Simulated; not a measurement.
**ZrS2: stiffness from a series of strains**

```xyz
3
Lattice="3.6300 0.0000 0.0000 -1.8150 3.1437 0.0000 0.0000 0.0000 5.8500" Properties=species:S:1:pos:R:3 pbc="T T T"
Zr    0.0000    0.0000    0.0000
S     0.0000    2.0958    1.4578
S     1.8150    1.0479    4.3922
```

Atoms are numbered in the order listed.

The cell is COD entry 5910006, as deposited and not checked against the literature; nothing was relaxed.

These are results of DFT, PBE, all-electron LAPW, scalar-relativistic, not measurements.

The runs use a Γ-centred 10×10×5 k mesh, Fermi–Dirac smearing of 0.01 eV, basis error target 1 meV/atom, no spin polarisation.

The strain is applied along the Cartesian axes of the cell as listed (the other components stay zero). Fractional coordinates are held (clamped ions).

σ is the change of stress from the unstrained cell, whose pressure is 3.03 GPa (positive in compression); in σ tension is positive, so slopes are stress–strain coefficients at that pressure.

Only quantities that a quadratic follows smoothly over the whole series are listed; rougher ones are left out.

```
εxx = εyy  σzz (GPa)  σxx (GPa)
  -0.0300      -5.12      -8.59
  -0.0200      -3.24      -5.48
  -0.0100      -1.54      -2.63
   0.0000       0.00       0.00
   0.0100       1.39       2.41
   0.0300       3.76       6.65
```

Question: Fit the series and read off the stiffness at zero strain.

Answer: Least-squares fits y = p0 + p1 x + p2 x² to the rows give σzz (GPa): p1 = 148, p2 = -760; σxx (GPa): p1 = 254, p2 = -1100. So C13 + C23 = 148 GPa and C11 + C12 = 254 GPa, for these axes.

Question: One run, at εxx = εyy = 0.0200, is withheld. Predict its row.

Answer: The fits give 2.66, 4.64; the run gave 2.64, 4.62.

Cost: 7 timed runs behind this (inputs of 3 atoms) took 22 to 60 s of wall time each (median 24 s), on one thread of Arm Neoverse V2 or Intel Xeon Platinum 8259CL (Skylake/Cascade Lake). Launch command of the longest: `dft run input.yaml --threads 1 --pin off --max-ram 3072MiB --backend cpu --events-out ev --progress --plain --runs-dir out`. The hosts were shared with other jobs. The program was a development build.
